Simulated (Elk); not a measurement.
AlP:

```
P Al
1.0
     0.00000    2.72550    2.72550
     2.72550    0.00000    2.72550
     2.72550    2.72550    0.00000
P Al
1 1
Direct
  0.75000 0.75000 0.75000
  0.00000 0.00000 0.00000
```

Base run:

- Program: Elk 11.2.3 (patched build)
- Functional: LDA
- Potentials or basis: APW+lo
- rgkmax: 8
- k mesh: 8 × 8 × 8
- Occupations: fermi-dirac, width 0.05 eV
- Spin: no spin polarisation

Its results: band gap on the k mesh 1.44 eV, indirect (least direct gap 3.14 eV).

Q: The run is repeated on the same cell with these changes: functional from LDA to TB-mBJ. What comes out?

A: Band gap on the k mesh 2.34 eV, indirect (least direct gap 4.29 eV).

Caveats: some core charge leaks from the spheres; this is a model potential without an energy functional, so only levels have meaning (some runs).

Wall times with 2 atoms in the input: LDA band structure, 26 s; TB-mBJ band structure, 65 s. They ran on 2 threads of Arm Neoverse V1. The times give a sense of scale, and aren't a controlled comparison. The hosts were shared with other jobs, which can slow a run.
